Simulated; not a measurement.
# GaIr: what symmetry allows forces and stress to be

```yaml
crystal:
  lattice:
    - [2.99364, 0.02337, -0.02337]
    - [0.02337, 2.97811, -0.03004]
    - [-0.02337, -0.03004, 2.97811]
  atoms:
    - { symbol: Ga, position: [0.00000, 0.98588, 0.98588] }
    - { symbol: Ir, position: [0.50000, 0.51412, 0.51412] }
```

Theory: DFT PBEsol, scalar-relativistic, plane waves, PAW.

Cutoff 420 eV; k points 12×12×12 on the computed 2-atom cell (Γ-centred); Gaussian smearing, width 0.10 eV; no spin polarisation.

This distorted cell has space group C2, with 2 operations.

**Question.** Without a calculation: in which directions can each atom feel a force?

**Answer.** A force must be left unchanged by every operation that keeps its atom in place, so it lies in the space that those operations leave fixed. Atoms that the group maps onto each other feel forces of one size.
| atom | site symmetry | operations at the site | equivalent to atom | allowed force (Cartesian) |
| --- | --- | --- | --- | --- |
| Ga1 | 2 | 2 | 1 | along (0.00, 0.71, 0.71) |
| Ir2 | 2 | 2 | 2 | along (0.00, 0.71, 0.71) |

That leaves 2 independent force components of 6, tied by 1 condition that the forces sum to zero, so 1 remains. A relaxation in this cell that keeps the symmetry moves the atoms in these directions alone.

**Question.** And the stress tensor?

**Answer.** It must be invariant under the point group, which leaves 4 independent components: yy = zz. Further linear relations between components hold in this frame.

**Question.** Do the computed values obey this?

**Answer.** Yes. Forces (eV/Å):
```
Ga1  0.000  0.720  0.720
Ir2  0.000 -0.720 -0.720
```

Stress (GPa, compression positive, xx yy zz yz xz xy): 11.69 11.47 11.47 3.63 1.26 -1.26. The program imposes the same operations on density, forces and stress, so this confirms the analysis and is no independent test of the calculation.

Spin–orbit coupling is left out, which can shift energies with elements as heavy as these.

The PBEsol single point behind this (2 atoms in its input) needed 9.5 s of wall time on one thread (processor not recorded). Command: `dft run input.yaml --threads 1 --pin off --max-ram 1331MiB --backend cpu --events-out ev --progress --plain --runs-dir out`. The program was a development build.
